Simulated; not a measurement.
Crystal: CoPd.

```
CELL_PARAMETERS angstrom
1.34593 0.77707 4.29392
-1.34593 0.77707 4.29392
0.00000 -1.55415 4.29392
ATOMIC_POSITIONS crystal
Pd 0.50000 0.50000 0.50000
Co 0.00000 0.00000 0.00000
```

The cell comes from a database or a generator and needn't be the stable form of this composition.

| Item | Value |
| --- | --- |
| Program | unnamed code |
| Task | relaxation of cell and atoms |
| Functional | PBEsol |
| Dispersion | D3(BJ)-ATM |
| Potentials or basis | built-in PAW |
| Cutoff | 420 eV (not typed: the program's choice for these potentials) |
| k mesh | 11 × 11 × 11 |
| Occupations | fermi-dirac, width 0.05 eV |
| Spin | collinear spin, ferromagnetic start |
| Starting moments | [0.0, 2.0] μB |

At the start: volume 13.47 Å³/atom.

Where does the relaxation end?

It ends after 5 steps and the volume is 12.51 Å³/atom (-7.2 %); space group R-3m (No. 166, to 0.05 Å); moment 2.16 μB per cell.

Step by step:
| step | energy change (eV) | largest force (eV/Å) | volume (Å³) |
| --- | --- | --- | --- |
| 1 | 0.0000 | 0.0000 | 26.95 |
| 2 | -0.0899 | 0.0000 | 24.64 |
| 3 | -0.0940 | 0.0000 | 25.07 |
| 4 | -0.0942 | 0.0000 | 25.01 |
| 5 | -0.0929 | 0.0000 | 25.01 |

Final structure:
```
Pd Co
1.0
     1.31050    0.75662    4.20465
    -1.31050    0.75662    4.20465
     0.00000   -1.51323    4.20465
Pd Co
1 1
Direct
  0.50000 0.50000 0.50000
  0.00000 0.00000 0.00000
```

Caveat: the plane-wave basis is chosen anew once the cell has moved, so the energies of steps on either side of that aren't comparable; pairwise dispersion overbinds metals, which lowers pressure and volume; the PAW data sets come from PBE, with cores solved anew for the run's functional, which leaves a small shift of forces and pressure.

Timing: the run behind this (2 atoms in its input) took 46 s of wall time on 2 threads of Arm Neoverse V2, with a peak memory of 0.44 GiB. The command was `dft run input.yaml --threads 2 --pin off --max-ram 5632MiB --backend cpu --events-out ev --progress --plain --runs-dir out`. The host was shared, and the program was a development build.
